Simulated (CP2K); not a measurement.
# YCuO2 (R-3m) in CP2K: equation of state, part 2 of 2

CP2K 2026.2. Earlier steps stand in the parts before.

### Step 7. Single point, PBE, 14.39 Å³/atom (volume scaled by 0.94)

ycuo2_eos.inp reads:

```
&GLOBAL
  PROJECT ycuo2_eos
  RUN_TYPE ENERGY_FORCE
  PRINT_LEVEL LOW
&END GLOBAL
&FORCE_EVAL
  METHOD QS
  STRESS_TENSOR ANALYTICAL
  &DFT
    BASIS_SET_FILE_NAME BASIS_MOLOPT_UZH
    POTENTIAL_FILE_NAME POTENTIAL_UZH
    WFN_RESTART_FILE_NAME previous-RESTART.kp
    &MGRID
      CUTOFF 600
      REL_CUTOFF 60
      NGRIDS 4
    &END MGRID
    &QS
      METHOD GPW
      EPS_DEFAULT 1.0E-10
    &END QS
    &KPOINTS
      SCHEME MONKHORST-PACK 9 9 9
      GAMMA_CENTERED T
      SYMMETRY T
      SYMMETRY_BACKEND SPGLIB
    &END KPOINTS
    &SCF
      SCF_GUESS RESTART
      EPS_SCF 1.0E-6
      MAX_SCF 100
      ADDED_MOS 20
      CHOLESKY OFF
      EPS_EIGVAL 1.0E-7
      &DIAGONALIZATION ON
        ALGORITHM STANDARD
      &END DIAGONALIZATION
      &MIXING ON
        METHOD BROYDEN_MIXING
        ALPHA 0.4
        BETA 1.5
        NBUFFER 8
      &END MIXING
      &SMEAR ON
        METHOD FERMI_DIRAC
        ELECTRONIC_TEMPERATURE [K] 580.226
      &END SMEAR
    &END SCF
    &XC
      &XC_FUNCTIONAL
        &GGA_X_PBE
        &END GGA_X_PBE
        &GGA_C_PBE
        &END GGA_C_PBE
      &END XC_FUNCTIONAL
    &END XC
    &PRINT
      &KPOINTS ON
      &END KPOINTS
      &MULLIKEN ON
        &EACH
          QS_SCF 0
          GEO_OPT 0
          CELL_OPT 0
          MD 0
        &END EACH
        ADD_LAST NUMERIC
      &END MULLIKEN
      &MO ON
        ENERGIES T
        OCCUPATION_NUMBERS T
        &EACH
          QS_SCF 0
          GEO_OPT 0
          CELL_OPT 0
          MD 0
        &END EACH
        ADD_LAST NUMERIC
      &END MO
    &END PRINT
  &END DFT
  &SUBSYS
    &CELL
      A 5.9048072457 0.0000000000 0.0000000000
      B 4.8919204577 3.3069416149 0.0000000000
      C 4.8919204577 1.4983517028 2.9480171336
      PERIODIC XYZ
    &END CELL
    &COORD
      Y   7.8443240806 2.4026466589 1.4740085668
      Cu  0.0000000000 0.0000000000 0.0000000000
      O   14.0187448424 4.2938167917 2.6342295119
      O   1.6699033187 0.5114765260 0.3137876217
    &END COORD
    &KIND Y
      BASIS_SET TZVP-MOLOPT-PBE-GTH-q11
      POTENTIAL GTH-PBE-q11
    &END KIND
    &KIND Cu
      BASIS_SET TZVP-MOLOPT-PBE-GTH-q11
      POTENTIAL GTH-PBE-q11
    &END KIND
    &KIND O
      BASIS_SET TZVP-MOLOPT-PBE-GTH-q6
      POTENTIAL GTH-PBE-q6
    &END KIND
    &PRINT
      &ATOMIC_COORDINATES ON
      &END ATOMIC_COORDINATES
      &CELL ON
      &END CELL
      &SYMMETRY ON
      &END SYMMETRY
    &END PRINT
  &END SUBSYS
  &PRINT
    &FORCES ON
    &END FORCES
    &STRESS_TENSOR ON
    &END STRESS_TENSOR
  &END PRINT
&END FORCE_EVAL
```

Potentials or basis: POTENTIAL_UZH Y GTH-PBE-q11, Cu GTH-PBE-q11, O GTH-PBE-q6; TZVP-MOLOPT-PBE-GTH basis.

Run with:

```console
$ OMP_NUM_THREADS=1 cp2k.psmp -i ycuo2_eos.inp -o ycuo2_eos.out
```

ycuo2_eos.out:

```text

 CP2K| version string:                                       CP2K version 2026.2
 CP2K| Input file name                                             ycuo2_eos.inp

 GLOBAL| Force Environment number                                              1
 GLOBAL| Basis set file name                                    BASIS_MOLOPT_UZH
 GLOBAL| Potential file name                                       POTENTIAL_UZH
 GLOBAL| MM Potential file name                                     MM_POTENTIAL
 GLOBAL| Coordinate file name                                      __STD_INPUT__
 GLOBAL| Method name                                                        CP2K
 GLOBAL| Project name                                                  ycuo2_eos
 GLOBAL| Run type                                                   ENERGY_FORCE
 GLOBAL| FFT library                                                       FFTW3
[... 8 lines left out ...]
 GLOBAL| CPU model name                                                  UNKNOWN

 CELL| Volume [angstrom^3]:                                            57.565497
 CELL| Vector a [angstrom]:       5.905     0.000     0.000   |a| =     5.904807
 CELL| Vector b [angstrom]:       4.892     3.307     0.000   |b| =     5.904807
 CELL| Vector c [angstrom]:       4.892     1.498     2.948   |c| =     5.904807
 CELL| Angle (b,c), alpha [degree]:                                    34.058721
 CELL| Angle (a,c), beta  [degree]:                                    34.058721
 CELL| Angle (a,b), gamma [degree]:                                    34.058721
 CELL| Numerically orthorhombic:                                              NO
 CELL| Periodicity                                                           XYZ

 CELL_REF| Volume [angstrom^3]:                                        57.565497
[... 772 lines left out ...]
 MO| Sum:                                                              34.000000
 MO| E(Fermi):            0.272276 a.u.          7.409012 eV

 [... the levels of further k-points ...]

 !-----------------------------------------------------------------------------!
                     Mulliken Population Analysis

 #  Atom  Element  Kind  Atomic population                           Net charge
       1     Y        1          8.786922                              2.213078
       2     Cu       2         10.652951                              0.347049
       3     O        3          7.280058                             -1.280058
       4     O        3          7.280069                             -1.280069
 # Total charge                             34.000000                 -0.000000

 !-----------------------------------------------------------------------------!

 ENERGY| Total FORCE_EVAL ( QS ) energy [hartree]           -118.245683853024545

 FORCES| Atomic forces [hartree/bohr]
 FORCES|   Atom     x               y               z               |f|
 FORCES|      1 -7.58322571E-09 -8.90282629E-09  2.15341006E-09   1.18912911E-08
 FORCES|      2 -1.23254360E-08 -1.74716564E-09 -1.03223942E-08   1.61716042E-08
 FORCES|      3 -8.80977389E-03 -2.69812097E-03 -1.65528496E-03   9.36119336E-03
 FORCES|      4  8.80979466E-03  2.69813209E-03  1.65529318E-03   9.36121756E-03
 FORCES| Sum     8.57182910E-10  4.75915156E-10  5.21345384E-11
 FORCES| Total atomic force                                       9.81822686E-10

 STRESS| Analytical stress tensor [bar]
 STRESS|                        x                   y                   z
 STRESS|      x        1.68000147301E+05   1.79019385217E+04   1.09826841499E+04
 STRESS|      y        1.79019385217E+04   1.15039529700E+05   3.36261947881E+03
 STRESS|      z        1.09826841499E+04   3.36261947881E+03   1.11621324406E+05
 STRESS| 1/3 Trace                                             1.31553667136E+05
 STRESS| Determinant                                           2.10704147156E+15

 STRESS| Eigenvectors and eigenvalues of the analytical stress tensor [bar]
 STRESS|                        1                   2                   3
 STRESS| Eigenvalues   1.09555207989E+05   1.09558392935E+05   1.75547400483E+05
 STRESS|      x          -0.338178591854      0.001044019178      0.941081372696
 STRESS|      y           0.800538793232     -0.525400179513      0.288257336245
 STRESS|      z           0.494745268338      0.850854606494      0.176843315014
```

It took 4.3 min on 1 thread of Arm Neoverse V2, shared host; peak memory 0.88 GiB.

Results:

| Item | Value |
| --- | --- |
| Free energy | -3217.6287 eV |
| Pressure | 13.2 GPa |
| Largest force | 0.481 eV/Å |
| Band gap on the k mesh | 2.71 eV, indirect (least direct gap 2.75 eV) |
| Mulliken charges | Y +2.21; Cu +0.35; O -1.28 e |

Caveat: Mulliken charges move with the basis; an odd mesh through Γ misses points on the zone boundary, where band edges often lie; the basis of atomic orbitals isn't converged, which shifts pressures, moduli and gaps.

### Step 8. Single point, PBE, 16.23 Å³/atom (volume scaled by 1.06)

Changes to ycuo2_eos.inp since step 7:

```diff
@@ -83,5 +83,5 @@
     &CELL
-      A 5.9048072457 0.0000000000 0.0000000000
-      B 4.8919204577 3.3069416149 0.0000000000
-      C 4.8919204577 1.4983517028 2.9480171336
+      A 6.1460826445 0.0000000000 0.0000000000
+      B 5.0918084490 3.4420660354 0.0000000000
+      C 5.0918084490 1.5595756157 3.0684755973
       PERIODIC XYZ
@@ -89,6 +89,6 @@
     &COORD
-      Y   7.8443240806 2.4026466589 1.4740085668
+      Y   8.1648497713 2.5008208255 1.5342377986
       Cu  0.0000000000 0.0000000000 0.0000000000
-      O   14.0187448424 4.2938167917 2.6342295119
-      O   1.6699033187 0.5114765260 0.3137876217
+      O   14.5915625674 4.4692657634 2.7418663490
+      O   1.7381369751 0.5323758877 0.3266092483
     &END COORD
```

Run with:

```console
$ OMP_NUM_THREADS=1 cp2k.psmp -i ycuo2_eos.inp -o ycuo2_eos.out
```

It took 5.3 min on 1 thread of Arm Neoverse V2, shared host; peak memory 0.94 GiB.

Results (log left out):

| Quantity | Value |
| --- | --- |
| Free energy | -3217.8130 eV |
| Pressure | -3.4 GPa |
| Largest force | 0.259 eV/Å |
| Band gap on the k mesh | 2.46 eV, indirect (least direct gap 2.77 eV) |
| Mulliken charges | Y +2.20; Cu +0.38; O -1.29 e |

Caveat: Mulliken charges move with the basis; an odd mesh through Γ misses points on the zone boundary, where band edges often lie; the basis of atomic orbitals isn't converged, which shifts pressures, moduli and gaps.

### Step 9. Equation of state, PBE

Potentials or basis: POTENTIAL_UZH Y GTH-PBE-q11, Cu GTH-PBE-q11, O GTH-PBE-q6; TZVP-MOLOPT-PBE-GTH basis.

This step only gathers the single runs of the series.

Results:

```yaml
Equilibrium_volume: 15.75 Å³/atom
Bulk_modulus_at_fixed_shape_and_positions: 121 GPa
Pressure_derivative_of_the_bulk_modulus: 4.2
```

Energy against volume, from the lowest point:
```
volume (Å³/atom)  energy (meV/atom)
          14.391              50.97
          14.698              29.25
          15.004              13.93
          15.310               4.37
          15.616               0.00
          15.922               0.30
          16.229               4.89
```

Caveat: the cell was scaled at fixed shape and fractional positions, which overstates the stiffness of a crystal with free parameters, most of all of layers and chains; the basis of atomic orbitals isn't converged, which shifts pressures, moduli and gaps; the run has no spin polarisation.
